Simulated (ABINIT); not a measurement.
# LaP (Fm-3m) in ABINIT: notebook, part 2 of 2

ABINIT 10.8.3 (patched build).

## Step 3: Equation of state, LDA

File run.abi:

```
ndtset 7
getwfk -1
scalecart1 3*0.9795861087
scalecart2 3*0.9864848297
scalecart3 3*0.9932883884
scalecart4 3*1.0000000000
scalecart5 3*1.0066227096
scalecart6 3*1.0131594038
scalecart7 3*1.0196128224

pp_dirpath "./"
pseudos "La.LDA_PW-JTH.xml, P.LDA_PW-JTH.xml"

acell 8.0508348978 8.0508348978 8.0508348978
rprim
     0.0000000000     0.7071067812     0.7071067812
     0.7071067812     0.0000000000     0.7071067812
     0.7071067812     0.7071067812     0.0000000000
ntypat 2
znucl 57 15
natom 2
typat 1 2
xred
     0.0000000000     0.0000000000     0.0000000000
     0.5000000000     0.5000000000     0.5000000000

ecut 20.0
pawecutdg 40.0

kptopt 1
ngkpt 8 8 8
nshiftk 1
shiftk 0.0 0.0 0.0

ixc 7

nband 15
occopt 3
tsmear 0.00183747

nstep 100
tolvrs 1.0e-9

iomode 3
prtwf 1
prtden 0
prteig 0
prtebands 0
```

Potentials or basis: JTH PAW LDA v2.0.

On the command line:

```console
abinit run.abi > log 2>&1
```

run.abo:

```text
.Version 10.8.3 of ABINIT
 DATASET    1 : space group Fm -3 m (#225); Bravais cF (face-center cubic)
================================================================================
 Values of the parameters that define the memory need for DATASET  1.
     intxc =       0    ionmov =       0      iscf =      17    lmnmax =      32
     lnmax =       8     mgfft =      32  mpssoang =       4    mqgrid =    3001
     natom =       2  nloc_mem =       2    nspden =       1   nspinor =       1
    nsppol =       1      nsym =      48    n1xccc =       1    ntypat =       2
    occopt =       3   xclevel =       1
       mpw =        1494          nfft =       32768          nkpt =          29
 PAW method is used; the additional fine FFT grid is defined by:
   mgfftf=        48    nfftf =    110592
================================================================================
================================================================================
[... 71 lines left out ...]
 DATASET    7 : space group Fm -3 m (#225); Bravais cF (face-center cubic)
================================================================================
 Values of the parameters that define the memory need for DATASET  7.
     intxc =       0    ionmov =       0      iscf =      17    lmnmax =      32
     lnmax =       8     mgfft =      36  mpssoang =       4    mqgrid =    3001
     natom =       2  nloc_mem =       2    nspden =       1   nspinor =       1
    nsppol =       1      nsym =      48    n1xccc =       1    ntypat =       2
    occopt =       3   xclevel =       1
       mpw =        1700          nfft =       46656          nkpt =          29
 PAW method is used; the additional fine FFT grid is defined by:
   mgfftf=        48    nfftf =    110592
================================================================================
================================================================================

--------------------------------------------------------------------------------
------------- Echo of variables that govern the present computation ------------
--------------------------------------------------------------------------------
 -outvars: echo values of preprocessed input variables --------
            acell      8.0508348978E+00  8.0508348978E+00  8.0508348978E+00 Bohr
              amu      1.38905500E+02  3.09737620E+01
             ecut      2.00000000E+01 Hartree
           getwfk          -1
              ixc           7
           jdtset        1    2    3    4    5    6    7
         kptrlatt        8    0    0      0    8    0      0    0    8
[... 145 lines left out ...]
 Spheres core radius: rc_sph= 1.60765221
 Shapefunction is SIN type: shapef(r)=[sin(pi*r/rshp)/(pi*r/rshp)]**2
 Radius for shape functions =  1.60765221
 Compensation charge density is not taken into account in XC energy/potential

   1.02105433E+03                                ecore*ucvol(ha*bohr**3)
--------------------------------------------------------------------------------

[... 1259 lines left out ...]
-Cartesian components of stress tensor (GPa)         [Pressure= -6.6504E+00 GPa]
- sigma(1 1)=  6.65042972E+00  sigma(3 2)=  0.00000000E+00
- sigma(2 2)=  6.65042972E+00  sigma(3 1)=  0.00000000E+00
- sigma(3 3)=  6.65042972E+00  sigma(2 1)=  0.00000000E+00

== END DATASET(S) ==============================================================
================================================================================

 -outvars: echo values of variables after computation  --------
            acell      8.0508348978E+00  8.0508348978E+00  8.0508348978E+00 Bohr
           etotal1    -3.9006883268E+01
           etotal2    -3.9007097812E+01
           etotal3    -3.9006886096E+01
           etotal4    -3.9006291341E+01
           etotal5    -3.9005350687E+01
           etotal6    -3.9004098228E+01
           etotal7    -3.9002567122E+01
            fcart1    -0.0000000000E+00 -0.0000000000E+00 -0.0000000000E+00
                      -0.0000000000E+00 -0.0000000000E+00 -0.0000000000E+00
            fcart2    -0.0000000000E+00 -0.0000000000E+00 -0.0000000000E+00
                      -0.0000000000E+00 -0.0000000000E+00 -0.0000000000E+00
            fcart3    -0.0000000000E+00 -0.0000000000E+00 -0.0000000000E+00
                      -0.0000000000E+00 -0.0000000000E+00 -0.0000000000E+00
            fcart4    -0.0000000000E+00 -0.0000000000E+00 -0.0000000000E+00
                      -0.0000000000E+00 -0.0000000000E+00 -0.0000000000E+00
            fcart5    -0.0000000000E+00 -0.0000000000E+00 -0.0000000000E+00
                      -0.0000000000E+00 -0.0000000000E+00 -0.0000000000E+00
[... 38 lines left out ...]
                       0.0000000000E+00  0.0000000000E+00  0.0000000000E+00
           xangst1     0.0000000000E+00  0.0000000000E+00  0.0000000000E+00
                       2.9510031505E+00  2.9510031505E+00  2.9510031505E+00
           xangst2     0.0000000000E+00  0.0000000000E+00  0.0000000000E+00
                       2.9717855475E+00  2.9717855475E+00  2.9717855475E+00
           xangst3     0.0000000000E+00  0.0000000000E+00  0.0000000000E+00
                       2.9922812681E+00  2.9922812681E+00  2.9922812681E+00
           xangst4     0.0000000000E+00  0.0000000000E+00  0.0000000000E+00
                       3.0124999980E+00  3.0124999980E+00  3.0124999980E+00
           xangst5     0.0000000000E+00  0.0000000000E+00  0.0000000000E+00
                       3.0324509107E+00  3.0324509107E+00  3.0324509107E+00
           xangst6     0.0000000000E+00  0.0000000000E+00  0.0000000000E+00
                       3.0521427019E+00  3.0521427019E+00  3.0521427019E+00
           xangst7     0.0000000000E+00  0.0000000000E+00  0.0000000000E+00
                       3.0715836255E+00  3.0715836255E+00  3.0715836255E+00
             xred      0.0000000000E+00  0.0000000000E+00  0.0000000000E+00
                       5.0000000000E-01  5.0000000000E-01  5.0000000000E-01
 Calculation completed.
```

Wall time 2.4 min (1 thread of Arm Neoverse V1, shared host); peak memory 0.16 GiB.

What came out:

```yaml
Equilibrium_volume: 26.24 Å³/atom
Bulk_modulus: 82 GPa
Pressure_derivative_of_the_bulk_modulus: 4.1
```

Energy against volume, from the lowest point:
```
volume (Å³/atom)  energy (meV/atom)
          25.699               2.92
          26.245               0.00
          26.792               2.88
          27.339              10.97
          27.886              23.77
          28.432              40.81
          28.979              61.64
```

Caveat: pressures at fixed basis lie under the slope of the energies. Spin-orbit coupling is left out, which matters for the levels of La.
